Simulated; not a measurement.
Crystal: CaHCl.

```xyz
6
Lattice="3.8510 0.0000 0.0000 0.0000 3.8510 0.0000 0.0000 0.0000 6.8610" Properties=species:S:1:pos:R:3 pbc="T T T"
Ca    1.9255    0.0000    5.8593
Ca    0.0000    1.9255    1.0017
Cl    1.9255    0.0000    2.0926
Cl    0.0000    1.9255    4.7684
H     1.9255    1.9255    0.0000
H     0.0000    0.0000    0.0000
```

A run of the program on this cell left the log below. Logs are shortened: lines on timing, memory, paths and dates and some standing lists are left out, and cuts for length are marked.

```text
Warning: RAYON_NUM_THREADS=2 ignored (pool sized by the plan → 2); use --threads N
scf.n_extra_bands = 15 over 18 filled bands (N_el = 36.0): the run solves 33 bands
Engine: dft, aarch64-unknown-linux-gnu
Pseudopotentials: kind: paw
Pseudopotential: Ca, paw, valence charge 10, recommended cutoff 500 eV (meta_gga), Ca.paw
Pseudopotential: Cl, paw, valence charge 7, recommended cutoff 500 eV (meta_gga), Cl.paw
Pseudopotential: H, paw, valence charge 1, recommended cutoff 500 eV (meta_gga), H.paw
Functional definition: r2SCAN
  parameter k0 = 0.174
  parameter k1 = 0.065
  parameter a1 = 4.9479
  exchange = r2scan_x(k0 = k0, k1 = k1, a1 = a1)
  correlation = r2scan_c
Crystal: 6 atoms, lattice volume = 101.750 Å³
Basis set: ecut = 500 eV, 2549 PW (Γ), exchange–correlation on 120×120×216 points (64 copies of the dense FFT grid, shifted against one another)
Bands: 33, of which v1, the nominal top of the filled ones, is band 18 counted from 1 (17 counted from 0)
Symmetry: 16 space group operations
Space group: P4/nmm (ITA 129), of the structure as read, at distance tolerance 4.7e-5 Å
k-points: 30 of 196
Non-local potential: Ca, projectors of the file, l = 0: 3, l = 1: 2, l = 2: 2
Non-local potential: Cl, projectors of the file, l = 0: 2, l = 1: 2, l = 2: 2
Non-local potential: H, projectors of the file, l = 0: 2, l = 1: 1
PAW form: soft (Blöchl's): semilocal exchange-correlation on the pseudo side does not see the compensation charge
PAW frozen core: Ca, regenerated for the run's functional (the file was generated under x = pbe(κ = 0.804, μ = 0.2195149727645171), c = pbe(β = 0.06672455060314922))
PAW frozen core: Cl, regenerated for the run's functional (the file was generated under x = pbe(κ = 0.804, μ = 0.2195149727645171), c = pbe(β = 0.06672455060314922))
[... 14 lines left out ...]
SCF 1 converged in 7 iterations: F = -5852.215009 eV  dr2 = 4.62e-9
  greatest PAW one-centre occupation: 0.995 electrons in one spin orbital (limit 2), on the Ca atom at site 1 (counted from 0), in its partial waves of l = 0
NSCF: frozen V_eff on 129 k-points
SCF converged after 7 iterations
Free energy (F): -5852.215009 eV
Harris-Foulkes:  -5852.215009 eV  (|F-HF|=3.41e-10)
Internal energy: -5852.215009 eV  (E = F + TS)
E sigma→0 (E₀):  -5852.215009 eV
Fermi energy:    6.975057 eV
--- Per-component energies (eV) ---
  E_band       = -338.154406
  E_kinetic    = 911.871458
  E_local      = -2051.785322  (includes V_loc(G=0)·N_el)
  E_nonlocal   = 185.788813
  E_hartree    = 690.097735
  E_xc         = -504.264806
  E_vxc        = -688.019172  (∫ρ·V_xc dr)
  E_paw        = -3061.819886  (= ΣΔE_a)
  E_vpaw       = -114.640703  (= ΣTr[D̂ρ^β])
  E_aug_tail   = -0.000896  (compensation charges beyond the density's cutoff)
  E_vtau       = 38.435269  (kinetic-family band-sum trace: ∫τ·v_τ [+ j·A + Jᵃ·Aᵃ] dr)
  E_ewald      = -2021.387961
  E_core_change = -0.714144  (= ΣΔE_core)
  E_smearing   = -0.000000  (= −TS)
  E_closure    = -0.000000  (closes the sum)
  Σ components = -5852.215009   (vs F -5852.215009, Δ=0.00e0)
--- Forces (eV/Å), atoms counted from 1 ---
  atom   1  Ca    -0.00000000     0.00000000    -1.20992336
  atom   2  Ca     0.00000000     0.00000000     1.20992336
  atom   3  Cl    -0.00000000     0.00000000     0.45660502
  atom   4  Cl     0.00000000     0.00000000    -0.45660502
  atom   5  H      0.00000000     0.00000000    -0.00000000
  atom   6  H     -0.00000000     0.00000000     0.00000000
  max |Σ_I F_I| component: 5.53e-17 eV/Å
--- Stress (GPa, compression-positive) ---
        2.306802       0.000000       0.000000
        0.000000       2.306802      -0.000000
        0.000000      -0.000000       5.121804
  P = ⅓ Tr σ = 3.2451 GPa (32.451 kbar)
--- Band table (eV; the first three rows and the last of 30) ---
  k-point 0: bands = ["-35.8198", "-35.7563", "-16.1227", "-15.9638", "-15.9638", "-15.9380", "-15.8077", "-15.8077", "-10.2962", "-9.9748", "0.1389", "2.4028", "2.4727", "2.4727", "2.7557", "2.7557", "3.1449", "3.6465", "9.5879", "10.0568", "10.0568", "10.1987", "10.8413", "10.9669", "11.2753", "12.0550", "12.4824", "12.4824", "12.4964", "12.8295", "16.4196", "16.4196", "16.5084"]
  k-point 1: bands = ["-35.8198", "-35.7564", "-16.1210", "-15.9637", "-15.9637", "-15.9412", "-15.8078", "-15.8078", "-10.2568", "-10.0101", "0.2528", "1.8581", "2.4476", "2.4476", "2.7808", "2.7808", "3.1480", "4.1633", "9.4919", "10.0860", "10.0860", "10.2449", "10.8043", "10.8525", "11.5320", "12.0357", "12.5088", "12.5251", "12.5251", "13.2001", "15.9167", "16.3760", "16.3760"]
  k-point 2: bands = ["-35.8198", "-35.7564", "-16.1193", "-15.9636", "-15.9636", "-15.9444", "-15.8079", "-15.8079", "-10.1990", "-10.0636", "0.4256", "1.4082", "2.4259", "2.4259", "2.8026", "2.8026", "3.1511", "4.5322", "9.4051", "10.0684", "10.1160", "10.1160", "10.8641", "11.3129", "11.3991", "12.0161", "12.4480", "12.5692", "12.5692", "13.6967", "15.3223", "16.1177", "16.4521"]
  k-point 29: bands = ["-35.7757", "-35.7726", "-16.1442", "-16.1338", "-15.9999", "-15.9802", "-15.8590", "-15.8562", "-9.9049", "-9.8968", "1.2718", "1.3398", "1.4266", "1.5955", "2.1432", "2.1619", "3.5325", "3.5667", "10.5353", "10.6013", "11.5543", "11.6234", "12.0380", "12.1339", "12.2904", "12.6190", "12.7356", "12.8501", "13.1074", "13.3377", "13.7628", "14.1080", "15.0982"]
```

Problem. Write the input and the command behind it.

Solution. Band structure with r2SCAN, no spin polarisation. The files as run (others can give the same):

input.yaml
```yaml
crystal:
  lattice:
    - [3.851, 0.0, 0.0]
    - [0.0, 3.851, 0.0]
    - [0.0, 0.0, 6.861]
  atoms:
    - { symbol: Ca, position: [0.5, 0.0, 0.854] }
    - { symbol: Ca, position: [0.0, 0.5, 0.146] }
    - { symbol: Cl, position: [0.5, 0.0, 0.305] }
    - { symbol: Cl, position: [0.0, 0.5, 0.695] }
    - { symbol: H, position: [0.5, 0.5, 0.0] }
    - { symbol: H, position: [0.0, 0.0, 0.0] }
hamiltonian:
  xc: r2scan
  pseudopotentials: { kind: paw }
kpoints:
  mp_grid: { grid: [7, 7, 4] }
  band_path:
    path:
      - [[0.0, 0.0, 0.0], [0.0, 0.5, 0.0], [0.5, 0.5, 0.0], [0.0, 0.0, 0.0], [0.0, 0.0, 0.5], [0.0, 0.5, 0.5], [0.5, 0.5, 0.5], [0.0, 0.0, 0.5]]
      - [[0.0, 0.5, 0.0], [0.0, 0.5, 0.5]]
      - [[0.5, 0.5, 0.0], [0.5, 0.5, 0.5]]
    npoints: 14
scf:
  occupations: { method: fermi_dirac, width: 0.05 }
  n_extra_bands: 15
output:
  forces: true
  stress: true
  eigenvalues: true
  fatbands: true
  write_density: true
  write_potential: true
  elf: true
  volumetric_format: npy
```

Potentials or basis: built-in PAW.
Command:
```console
$ dft run input.yaml --threads 2 --pin off --max-ram 5632MiB --backend cpu --events-out ev --progress --plain --runs-dir out
```

Caveat: the PAW data sets come from PBE, with cores solved anew for the run's functional, which leaves a small shift of forces and pressure; forces of over 1 eV/Å show positions far from the minimum, so gaps and moduli don't describe the material at rest.
